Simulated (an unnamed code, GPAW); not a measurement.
## The band gap of 7 crystals: PBEsol beside r2SCAN

Computed band gap (eV) at each level. Gaps hold for the cell as given (a database cell, not always the measured one). They are the smaller of the mesh's gap and, where one was run, the band path's. Brackets give the space group and the cell's volume in Å³ per atom. Not every cell is the stable form of its formula. Spin polarisation and spin-orbit coupling are off unless named.

- PBEsol: GPAW (PAW data sets generated for this functional) for Al2O3, MgS, Ta2O5, BaTiO3, WS2, Mo2SeS3; the unnamed code (all-electron LAPW, scalar-relativistic) for ZrPbO3; cutoffs 600 to 800 eV for plane waves; k meshes of 72 to 343 points
- r2SCAN: GPAW (GPAW PAW data sets (gpaw-data 1.2.1), made for PBE); cutoffs 600 to 800 eV; k meshes of 72 to 512 points

```csv
crystal,PBEsol,r2SCAN
"Al2O3 (R3m, 5 atoms; 9.00)",4.19,5.13
"MgS (P6_3mc, 4 atoms; 22.67)",3.27,4.12
"Ta2O5 (I4/mmm, 7 atoms; 19.26)",1.58,2.10
ZrPbO3 (Pm-3m; 14.91),2.19,2.72
"BaTiO3 (R3m, 5 atoms; 12.84)",2.37,2.80
"WS2 (R3m, 3 atoms; 17.74)",0.97,1.13
"Mo2SeS3 (P3m1, 6 atoms; 19.56)",0.78,0.85
```

Task: How do the values move from PBEsol?

Result: r2SCAN lies above PBEsol in 7 of 7 crystals, with a median shift of +0.52 eV (+0.07 eV for Mo2SeS3 to +0.94 eV for Al2O3); a straight line gives r2SCAN ≈ 1.25 × PBEsol - 0.05 eV with a scatter of 0.09 eV. The figures use the values as printed. No column holds spin-orbit coupling, which bears on the band edges of Ta2O5, ZrPbO3, WS2, Mo2SeS3. Columns can differ in programs, potentials, basis sets, cutoffs, meshes and task within a row, which adds scatter of its own.

r2SCAN widens every gap, and the shift broadly grows with the gap itself. BaTiO3 breaks the order: it starts from a wider PBEsol gap than Ta2O5 or ZrPbO3 but opens less. The general widening probably reflects r2SCAN's dependence on the kinetic-energy density, which makes its potential orbital-dependent and brings part of the derivative discontinuity into the band gap.

The character of the band edges suggests why the size varies. In Al2O3 and MgS, the gap separates anion p states from conduction states with strong cation s character, which such a potential can shift quite differently. In WS2 and Mo2SeS3, both edges have substantial metal d character, so their shifts should largely cancel.

The gap of 5.13 eV for Al2O3 is still far below that of corundum, probably owing to the different polymorph as well as the remaining semilocal underestimation. The fitted line therefore describes how the two functionals relate across these crystals, not a correction towards measured gaps.

Wall times: PBEsol band structure in the unnamed code (5 atoms), 8.5 s on 4 threads. The hosts were shared, and the unnamed code was a development build.
